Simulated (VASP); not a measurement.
# HBr (P1) in VASP: a series of runs, part 2 of 2

VASP 6.6.1. Earlier steps stand in the parts before.

## (5) Single point, PBE

Contents of INCAR:

```
SYSTEM = HBr
PREC = Accurate ; ENCUT = 450
EDIFF = 1E-6 ; ISMEAR = 0
SIGMA = 0.02 ; LREAL = .FALSE.
LASPH = .TRUE. ; NELM = 80
ALGO = Normal ; ISIF = 2
LWAVE = .FALSE. ; LCHARG = .FALSE.
GGA = PE ; NBANDS = 11
```

Contents of KPOINTS:

```
Automatic mesh
0
G
  4 3 3
  0 0 0
```

Contents of POSCAR:

```
HBr
1.0
    3.3537760000      0.0000000000      0.0000000000
    1.6768880000      4.0388150000      0.0000000000
    1.6768880000      0.0000000000      4.2544000000
Br H
1 1
Direct
    0.5097660000      0.9972760000      0.9887460000
    0.0152700000      0.0012570000      0.9965290000
```

Potentials or basis: VASP PAW PBE potentials, release 64 (Br_GW, H_GW).

On the command line:

```console
cat potpaw_PBE.64/Br_GW/POTCAR potpaw_PBE.64/H_GW/POTCAR > POTCAR
mpirun -np 1 vasp_std > vasp.out
```

OUTCAR:

```text
SYSTEM = HBr
   PREC = Accurate
   ENCUT = 450
   EDIFF = 1E-6
   ISMEAR = 0
   LREAL = .FALSE.
   LASPH = .TRUE.
   NELM = 80
   ISIF = 2
   GGA = PE

 ion  position               nearest neighbor table
   1  0.510  0.997  0.989-   2 1.64   2 1.72
   2  0.015  0.001  0.997-   1 1.64   1 1.72

  LATTYP: Found a face centered orthorhombic cell.
 ALAT       =     3.3537760000
 B/A-ratio  =     2.4085180406
 C/A-ratio  =     2.5370805921

  Lattice vectors:

 A1 = (  -0.0000000000,   4.0388150000,   4.2544000000)
 A2 = (   1.6768880000,   0.0000000000,   4.2544000000)
 A3 = (   1.6768880000,   4.0388150000,   0.0000000000)

Analysis of symmetry for initial positions (statically):
=====================================================================
 Subroutine PRICEL returns:
 Original cell was already a primitive cell.

 Routine SETGRP: Setting up the symmetry group for a
 face centered orthorhombic supercell.

 Subroutine GETGRP returns: Found  1 space group operations
 (whereof  1 operations were pure point group operations)
 out of a pool of  8 trial point group operations.

The static configuration has the point symmetry C_1 .

Analysis of symmetry for dynamics (positions and initial velocities):
=====================================================================
 Subroutine PRICEL returns:
 Original cell was already a primitive cell.

 Routine SETGRP: Setting up the symmetry group for a
 face centered orthorhombic supercell.

 Subroutine GETGRP returns: Found  1 space group operations
 (whereof  1 operations were pure point group operations)
 out of a pool of  8 trial point group operations.

The dynamic configuration has the point symmetry C_1 .

 Subroutine INISYM returns: Found  1 space group operations
 (whereof  1 operations are pure point group operations),
 and found     1 'primitive' translations

----------------------------------------------------------------------------------------

                                     Primitive cell

  volume of cell :      57.6270

  direct lattice vectors                    reciprocal lattice vectors
     3.353776000  0.000000000  0.000000000     0.298171375 -0.123798688 -0.117525385
     1.676888000  4.038815000  0.000000000     0.000000000  0.247597377  0.000000000
     1.676888000  0.000000000  4.254400000     0.000000000  0.000000000  0.235050771

  length of vectors
     3.353776000  4.373097297  4.572950112     0.343576047  0.247597377  0.235050771

  position of ions in fractional coordinates (direct lattice)
     0.509766000  0.997276000  0.988746000
     0.015270000  0.001257000  0.996529000

  ion indices of the primitive-cell ions
   primitive index   ion index
                 1           1
                 2           2

----------------------------------------------------------------------------------------

 KPOINTS: Automatic mesh

Automatic generation of k-mesh.
 Grid dimensions read from file:
 generate k-points for:    4    3    3

 Generating k-lattice:

  Cartesian coordinates                     Fractional coordinates (reciprocal lattice)
     0.074542844 -0.030949672 -0.029381346     0.250000000  0.000000000  0.000000000
[... 43 lines left out ...]
  0.500000  0.333333  0.000000      2.000000
[... 11 lines left out ...]
  0.500000 -0.333333  0.333333      2.000000
 -0.250000 -0.333333  0.333333      2.000000
   k-points           NKPTS =     19   k-points in BZ     NKDIM =     19   number of bands    NBANDS=     11
   number of dos      NEDOS =    301   number of ions     NIONS =      2
   total plane-waves  NPLWV =  23040
   dimension x,y,z NGX =    24 NGY =   30 NGZ =   32
   dimension x,y,z NGXF=    48 NGYF=   60 NGZF=   64
   ions per type =               1   1
   NGX,Y,Z   is equivalent  to a cutoff of  11.90, 11.40, 11.63 a.u.
   NGXF,Y,Z  is equivalent  to a cutoff of  23.79, 22.81, 23.27 a.u.
 SYSTEM =  HBr
   PREC   = accura    normal or accurate (medium, high low for compatibility)
   ISTART =      0    job   : 0-new  1-cont  2-samecut
   ICHARG =      2    charge: 1-file 2-atom 10-const
   ISPIN  =      1    spin polarized calculation?
   LNONCOLLINEAR =      F non collinear calculations
   LSORBIT =      F    spin-orbit coupling
   LASPH  =      T    aspherical Exc in radial PAW
   ENCUT  =  450.0 eV  33.07 Ry    5.75 a.u.   5.80  7.56  7.91*2*pi/ulx,y,z
   NELM   =     80;   NELMIN=  2; NELMDL= -5     # of ELM steps
   EDIFF  = 0.1E-05   stopping-criterion for ELM
   LREAL  =      F    real-space projection
   EDIFFG = 0.1E-04   stopping-criterion for IOM
   NSW    =      0    number of steps for IOM
   IBRION =     -1    ionic relax: 0-MD 1-quasi-New 2-CG
   NFREE  =      0    steps in history (QN), initial steepest desc. (CG)
   ISIF   =      2    stress and relaxation
   ISYM   =      2    0-nonsym 1-usesym 2-fastsym
   POTIM  = 0.5000    time-step for ionic-motion
   TEBEG  =    0.0;   TEEND  =   0.0 temperature during run
   PSTRESS=    0.0 pullay stress
   NELECT =       8.0000    total number of electrons
   NUPDOWN=      -1.0000    fix difference up-down
   EMIN   =  10.00;   EMAX   =-10.00  energy-range for DOS
   EFERMI =   0.00;   METHOD = LEGACY
   ISMEAR =     0;   SIGMA  =   0.02  broadening in eV -4-tet -1-fermi 0-gaus
   EFERMI_NEDOS =   21; number of points for ismear=-14 and -15
   IALGO  =     38    algorithm
   IMIX   =      4    mixing-type and parameters
     AMIX     =   0.40;   BMIX     =  1.00
     AMIX_MAG =   1.60;   BMIX_MAG =  1.00
  volume/ion in A,a.u.               =      28.81       194.44
  Fermi-wavevector in a.u.,A,eV,Ry     =   0.847675  1.601874  9.776506  0.718553
  Thomas-Fermi vector in A             =   1.963218
   LORBIT       =      0    0 simple, 1 ext, 2 COOP (PROOUT), +10 PAW based schemes
   GGA     = PE    functional components
   LHFCALC =     F    Hartree Fock is set to
   AEXX    =    0.0000 exact exchange contribution
   IVDW    =     0    specifies the selected vdW correction
   LEPSILON=     F    determine dielectric tensor
   LRPA    =     F    only Hartree local field effects (RPA)
 non-spin polarized calculation
 Gauss-broadening in eV      SIGMA  =   0.02
  energy-cutoff  :      450.00
  volume of cell :       57.63
 maximum number of plane-waves:      1262
   NGX = 11   NGY = 15   NGZ = 15

 number of electron       7.9999999 magnetization

 Free energy of the ion-electron system (eV)
  ---------------------------------------------------
  ext. energy  EPLUGINS =         0.00000000
  ---------------------------------------------------
  free energy    TOTEN  =        -4.71646269 eV

  energy without entropy =       -4.71646269  energy(sigma->0) =       -4.71646269

 E-fermi :  -3.2484     XC(G=0):  -6.1708

 val. band max:       -3.4236740568   @ k =   0.5000   0.0000   0.0000
 cond. band min:      -1.8770843006   @ k =   0.0000   0.3333   0.3333
 fundamental gap:      1.5465897562
 Fermi energy:        -3.2484363964

 k-point     1 :       0.0000    0.0000    0.0000
  band No.  band energies     occupation
      1     -17.4551      2.00000
      2      -3.8676      2.00000
      3      -3.7035      2.00000
      4      -3.6813      2.00000
      5      -1.7697      0.00000
      6       2.5342      0.00000
      7       6.0735      0.00000
      8      11.0930      0.00000
      9      11.1804      0.00000
     10      11.4841      0.00000
     11      11.7607      0.00000
[... 239 lines left out ...]
 k-point    19 :      -0.2500   -0.3333    0.3333
  band No.  band energies     occupation
      1     -16.8545      2.00000
      2      -8.0947      2.00000
      3      -4.1791      2.00000
      4      -3.7202      2.00000
      5       4.0009      0.00000
      6       5.3825      0.00000
      7       6.0487      0.00000
      8       7.9239      0.00000
      9       8.4063      0.00000
     10      11.4209      0.00000
     11      11.5405      0.00000

------------------------ aborting loop because EDIFF is reached ----------------------------------------

  FORCE on cell =-STRESS in cart. coord.  units (eV):
  Direction    XX          YY          ZZ          XY          YZ          ZX
  --------------------------------------------------------------------------------------
  -------------------------------------------------------------------------------------
  Total        0.6337270      0.0090722     -0.0413251      0.0274326      0.0024291      0.0445630
  in kB       17.6192107      0.2522298     -1.1489426      0.7626969      0.0675357      1.2389650
  external PRESSURE =       5.5741660 kB  Pullay stress =       0.0000000 kB

 VOLUME and BASIS-vectors are now :
 -----------------------------------------------------------------------------
  energy-cutoff  :      450.00
  volume of cell :       57.63
      direct lattice vectors                 reciprocal lattice vectors
     3.353776000  0.000000000  0.000000000     0.298171375 -0.123798688 -0.117525385
     1.676888000  4.038815000  0.000000000     0.000000000  0.247597377  0.000000000
     1.676888000  0.000000000  4.254400000     0.000000000  0.000000000  0.235050771

 POSITION                                       TOTAL-FORCE (eV/Angst)
 -----------------------------------------------------------------------------------
      5.03998      4.02781      4.20652        -1.222810     -0.080409     -0.163782
      1.72439      0.00508      4.23963         1.222810      0.080409      0.163782
 -----------------------------------------------------------------------------------
    total drift:                               -0.000061      0.000001      0.000183

  FREE ENERGIE OF THE ION-ELECTRON SYSTEM (eV)
  ---------------------------------------------------
  free  energy   TOTEN  =        -4.7164626943 eV

  energy  without entropy=       -4.7164626943  energy(sigma->0) =       -4.71646269
```

OSZICAR:

```text
N       E                     dE             d eps       ncg     rms          rms(c)
DAV:   1     0.301859470884E+02    0.30186E+02   -0.26172E+03   418   0.470E+02
DAV:   2    -0.246979506593E+01   -0.32656E+02   -0.31735E+02   518   0.959E+01
DAV:   3    -0.474020579941E+01   -0.22704E+01   -0.22684E+01   505   0.281E+01
DAV:   4    -0.476403417482E+01   -0.23828E-01   -0.23827E-01   503   0.331E+00
DAV:   5    -0.476439374026E+01   -0.35957E-03   -0.35956E-03   561   0.353E-01    0.150E+00
DAV:   6    -0.471820602430E+01    0.46188E-01   -0.84215E-02   487   0.125E+00    0.823E-01
DAV:   7    -0.471442308979E+01    0.37829E-02   -0.53616E-02   478   0.110E+00    0.266E-01
DAV:   8    -0.471640476254E+01   -0.19817E-02   -0.46795E-03   471   0.396E-01    0.463E-02
DAV:   9    -0.471643170681E+01   -0.26944E-04   -0.14397E-04   520   0.655E-02    0.213E-02
DAV:  10    -0.471646279513E+01   -0.31088E-04   -0.46269E-05   474   0.406E-02    0.340E-03
DAV:  11    -0.471646269433E+01    0.10079E-06   -0.14203E-06   542   0.709E-03
   1 F= -.47164627E+01 E0= -.47164627E+01  d E =-.146177E-36
```

stdout:

```text
POSCAR found type information on POSCAR BrH
 POSCAR found :  2 types and       2 ions
 scaLAPACK will be used
 LDA part: xc-table for (Slater+PW92), standard interpolation
 -----------------------------------------------------------------------------
|                                                                             |
|           W    W    AA    RRRRR   N    N  II  N    N   GGGG   !!!           |
|           W    W   A  A   R    R  NN   N  II  NN   N  G    G  !!!           |
|           W    W  A    A  R    R  N N  N  II  N N  N  G       !!!           |
|           W WW W  AAAAAA  RRRRR   N  N N  II  N  N N  G  GGG   !            |
|           WW  WW  A    A  R   R   N   NN  II  N   NN  G    G                |
|           W    W  A    A  R    R  N    N  II  N    N   GGGG   !!!           |
|                                                                             |
|     Your reciprocal lattice and k-lattice belong to different lattice       |
|     classes:                                                                |
|                                                                             |
|        The reciprocal lattice is body-centered orthorhombic,                |
|        whereas your k-lattice is triclinic.                                 |
|                                                                             |
|     Results are often still useful ...                                      |
|                                                                             |
 -----------------------------------------------------------------------------

 POSCAR, INCAR and KPOINTS ok, starting setup
 FFT: planning ... GRIDC
 FFT: planning ... GRID_SOFT
 FFT: planning ... GRID
 WAVECAR not read
 entering main loop
```

Wall time 8.9 s (1 thread of Intel Xeon Platinum 8488C (Sapphire Rapids), shared host); peak memory 0.15 GiB.

What came out:

| Property | Result |
| --- | --- |
| Free energy | -4.7165 eV |
| Pressure | 0.6 GPa |
| Largest force | 1.236 eV/Å |
| Band gap on the k mesh | 1.55 eV, indirect (least direct gap 1.82 eV) |

Forces on the atoms (eV/Å):
```
Br  -1.223 -0.080 -0.164
H    1.223  0.080  0.164
```

Caveat: the k mesh is coarse (spacing up to 0.54 Å⁻¹), so the values aren't converged; an odd mesh through Γ misses points on the zone boundary, where band edges often lie; forces of over 1 eV/Å show positions far from the minimum, so gaps and moduli don't describe the material at rest.

## (6) Summary

```tsv
k mesh	cutoff (eV)	mesh quality	gap on the mesh (eV)	pressure (GPa)	largest force (eV/Å)
6 × 4 × 4	450	not flagged	1.55	0.2	0.85
4 × 3 × 3	500	coarse	1.54	0.6	1.24
4 × 3 × 3	400	coarse	1.56	0.5	1.23
4 × 3 × 3	450	coarse	1.55	0.6	1.24
```

Alike in all rows: task single point; level PBE; potentials or basis VASP PAW PBE potentials, release 64 (Br_GW, H_GW); no spin polarisation; cell as given; smearing gaussian 0.02 eV.

Caveats: some runs use coarse meshes; an odd mesh through Γ misses points on the zone boundary, where band edges often lie (some runs); forces of over 1 eV/Å show positions far from the minimum, so gaps and moduli don't describe the material at rest (some runs).

Absolute energies hang on the potentials; compare differences alone.
